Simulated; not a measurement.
# Ge: the effect of functional

Crystal: Ge.

```
Ge
1.0
     4.07599    0.00000    0.00000
    -2.03799    3.52991    0.00000
     0.00000    0.00000    6.72881
Ge
4
Direct
  0.33333 0.66667 0.93710
  0.66667 0.33333 0.43710
  0.33333 0.66667 0.56290
  0.66667 0.33333 0.06290
```

This isn't the form of Ge at room conditions, which is diamond.

The cell isn't the ideal one: volume scaled by 1.06.

Alike in all runs:

```yaml
Program: an electronic-structure code
Task: single point
Potentials_or_basis: all-electron LAPW, scalar-relativistic
Cutoff: 277 eV (chosen from the basis error)
Basis_error_allowed: 0.002 eV/atom
k_mesh: 8 × 8 × 4
Occupations: fermi-dirac, width 0.05 eV
Spin: no spin polarisation
```

Q: One run gave: gap on the mesh 0.06 eV; pressure -3.5 GPa. Which functional did it use?
A. LDA
B. r2SCAN
C. PBEsol

A: B.

```tsv
functional	gap on the mesh (eV)	pressure (GPa)
LDA	none	-5.1
PBEsol	none	-3.4
r2SCAN	0.06	-3.5
```

A k mesh can miss the band edges.

A gap of «none» marks a metal or a gap under the smearing width.

Wall-clock times with 4 atoms in the input: LDA single point, 19 s on 2 threads of Arm Neoverse V2; r2SCAN single point, 20 s on 2 threads of Arm Neoverse V2; PBEsol single point, 21 s on 2 threads of Arm Neoverse V1. This isn't a like-for-like benchmark. The hosts were shared, so the times are rough. The program was a development build.
